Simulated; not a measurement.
The system is NiTe2 (Melonite).

```
Te Ni
1.0
     3.86100    0.00000    0.00000
    -1.93050    3.34372    0.00000
     0.00000    0.00000    5.29700
Te Ni
2 1
Direct
  0.66667 0.33333 0.75000
  0.33333 0.66667 0.25000
  0.00000 0.00000 0.00000
```

Base run:

```yaml
Program: an electronic-structure code
Functional: r2SCAN
Potentials_or_basis: built-in PAW
Cutoff: "500 eV (not typed: the program's choice for these potentials)"
k_mesh: 8 × 8 × 5
Occupations: fermi-dirac, width 0.05 eV
Spin: collinear spin, ferromagnetic start
Starting_moments: "[0.0, 0.0, 1.0] μB"
Hubbard_terms: Ni d U = 6 eV
```

Its results: band gap on the k mesh none (metal or under the smearing width); pressure 3.9 GPa; net moment 0.48 μB per cell; site moments Te -0.12; Ni +0.95 μB; largest force 0.350 eV/Å.

Q: The run is repeated on the same cell with these changes: hubbard terms from Ni d U = 6 eV to Ni d U = 5 eV. What comes out?

A: Band gap on the k mesh none (metal or under the smearing width); pressure 2.8 GPa; net moment 0.45 μB per cell; site moments Te -0.10; Ni +0.84 μB; largest force 0.194 eV/Å.

Caveats: the magnetic or orbital state may not be the lowest; spin-orbit coupling is left out, which moves the levels of the heavy elements; a cell with one magnetic atom can't hold antiferromagnetic order, which such compounds often take; the PAW data sets come from PBE, with cores solved anew for the run's functional, which leaves a small shift of forces and pressure; the U is typed as a test and isn't derived for this compound.

Of two timed runs behind this (r2SCAN+U band structure; inputs of 3 atoms), the shorter needed 38 s of wall time and the longer 8.3 min, on 2 threads of Arm Neoverse V2. Launch command: `dft run input.yaml --threads 2 --pin off --max-ram 5632MiB --backend cpu --events-out ev --progress --plain --runs-dir out`. The hosts were shared, and the program was a development build.
